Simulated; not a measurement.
Input and command of a plane-wave DFT calculation:

```yaml
crystal:
  lattice:
    - [1.7993010104, 1.0388269227, 6.4610546979]
    - [-1.7993010104, 1.0388269227, 6.4610546979]
    - [0.0, -2.0776538454, 6.4610546979]
  atoms:
    - { symbol: Na, position: [0.5, 0.5, 0.5] }
    - { symbol: V, position: [0.0, 0.0, 0.0], spin: 1.92 }
    - { symbol: S, position: [0.26437887, 0.26437887, 0.26437887] }
    - { symbol: S, position: [0.73562113, 0.73562113, 0.73562113] }
basis:
  ecutwfc: 420
kpoints:
  mp_grid: { grid: [18, 18, 18] }
hamiltonian:
  xc: pbe
scf:
  occupations: { method: gaussian, width: 0.1 }
output:
  forces: true
  stress: true
  eigenvalues: true
  populations: true
magnetization:
  spin_polarized: true
relax:
  adjacent_minimum: "off"
  f_tol: 0.01
  max_steps: 80
  cell: { stress_tol: 0.05 }
```

```bash
dft run input.yaml --threads 1 --pin off --max-ram 2560MiB --backend cpu --events-out ev --progress --plain --runs-dir out
```

Processor: Oxide Virtual Turin-like Processor (Zen 5), 1 thread, on a host shared with other jobs.

Question: Estimate time, memory and problem size.

Answer: About 6.5 min on 1 thread of Oxide Virtual Turin-like Processor (Zen 5), with other jobs on the host, peak memory 1.5 GiB. It solves 22 bands at 580 k points (the mesh reduced by symmetry) with about 1419 plane waves (on the last cell), in 36 SCF iterations over 4 ionic steps.
